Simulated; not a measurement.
## Computed properties of HBr

```xyz
4
Lattice="3.0600 -2.7200 0.0000 3.0600 2.7200 0.0000 0.0000 0.0000 5.6140" Properties=species:S:1:pos:R:3 pbc="T T T"
H     3.0600   -2.3120    4.6091
H     3.0600    2.3120    1.8021
Br    3.0600   -1.3600    0.0000
Br    3.0600    1.3600    2.8070
```

Atom numbers follow the list: H1, H2, Br3, Br4.

The geometry is COD entry 1538548, unchecked; take it as a test cell.

Methods: DFT, PBE, all-electron LAPW, scalar-relativistic; DFT, PBE, PAW with the program's default frozen-core files, scalar-relativistic.

For LAPW: a Γ-centred 6×6×4 k mesh, Fermi–Dirac smearing of 0.02 eV, basis error target 0.5 meV/atom, no spin polarisation. PAW takes a cutoff of 420 eV at this cell. The runs share mesh, smearing and spin set-up. Values come from LAPW unless marked.

```json
{"Bader charges (from the PAW run)": "H1 +0.15, Br3 -0.15 e", "Volume per atom": "157.7 bohr³"}
```

Question: Predict this quantity. Pressure at this cell.

Answer: 3.47 GPa.

Question: Predict this quantity. Largest force.

Answer: 0.0651 Ry/bohr on H1.

Question: Give the computed value. Stress xx, yy, zz (compression positive).

Answer: 1.05, 4.51, 4.85 GPa.

Question: Löwdin charges (with 0.15 e of the cell spilling out of the atomic basis, so their sizes and signs hang on that basis): what does the calculation give?

Answer: H1 0.18, Br3 -0.11 e.

Question: Give the computed value. Band gap.

Answer: 4.77 eV, direct at Γ.

Run times: of two timed runs behind this (inputs of 4 atoms), the shorter took 60 s of wall time and the longer 3.7 min, on one thread (processor not recorded). The program was a development build.
